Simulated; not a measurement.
The system is ThSi2.

```xyz
6
Lattice="-2.0630 2.0630 7.1730 2.0630 -2.0630 7.1730 2.0630 2.0630 -7.1730" Properties=species:S:1:pos:R:3 pbc="T T T"
Th    0.0000    2.0630    3.5865
Th    0.0000    0.0000    0.0000
Si    0.0000    0.0000    8.3709
Si    2.0630    0.0000    4.7844
Si    2.0630    0.0000    2.3886
Si    0.0000    0.0000    5.9751
```

| Quantity | Value |
| --- | --- |
| Program | unnamed code |
| Task | single point |
| Functional | PBE |
| Potentials or basis | built-in PAW |
| Cutoff | 420 eV (not typed: the program's choice for these potentials) |
| k mesh | 9 × 9 × 9 |
| Occupations | fermi-dirac, width 0.05 eV |
| Spin | no spin polarisation |

On this cell: pressure 1.2 GPa; largest force 0.016 eV/Å; band gap on the k mesh none (metal or under the smearing width).

The same run follows on a disturbed copy (atoms moved at random, drawn with an rms of 0.05 Å):

```
Th Si
1.0
    -2.06300    2.06300    7.17300
     2.06300   -2.06300    7.17300
     2.06300    2.06300   -7.17300
Th Si
2 4
Direct
  0.73827 0.24435 0.48496
  0.00106 0.99970 0.99867
  0.57090 0.57472 0.97893
  0.32543 0.83480 0.48980
  0.15423 0.66318 0.48928
  0.41943 0.39964 0.98955
```

Problem. What does the disturbed cell give?

Solution. The energy (extrapolated to zero smearing) moves by +7.6 meV/atom; pressure 1.4 GPa; largest force 0.687 eV/Å; band gap on the k mesh none (metal or under the smearing width).

Forces in eV/Å, atoms in the order of the input:
```
Th   0.048  0.121  0.086
Th  -0.214 -0.136 -0.174
Si   0.120  0.202 -0.182
Si  -0.502  0.016 -0.430
Si  -0.048 -0.061  0.391
Si   0.597 -0.142  0.309
```

Stress tensor (GPa, compression positive):
```
 1.69  0.01  0.60
 0.01  1.23 -0.25
 0.60 -0.25  1.27
```

Caveats: spin-orbit coupling is left out, which moves the levels of the heavy elements.

Time and hardware: of two timed runs behind this (PBE single point; inputs of 6 atoms), the shorter took 13 s of wall time and the longer 1.7 min, on 2 threads of Arm Neoverse V1. Launch command: `dft run input.yaml --threads 2 --pin off --max-ram 5120MiB --backend cpu --events-out ev --progress --plain --runs-dir out`. The hosts were shared with other jobs. The program was a development build.
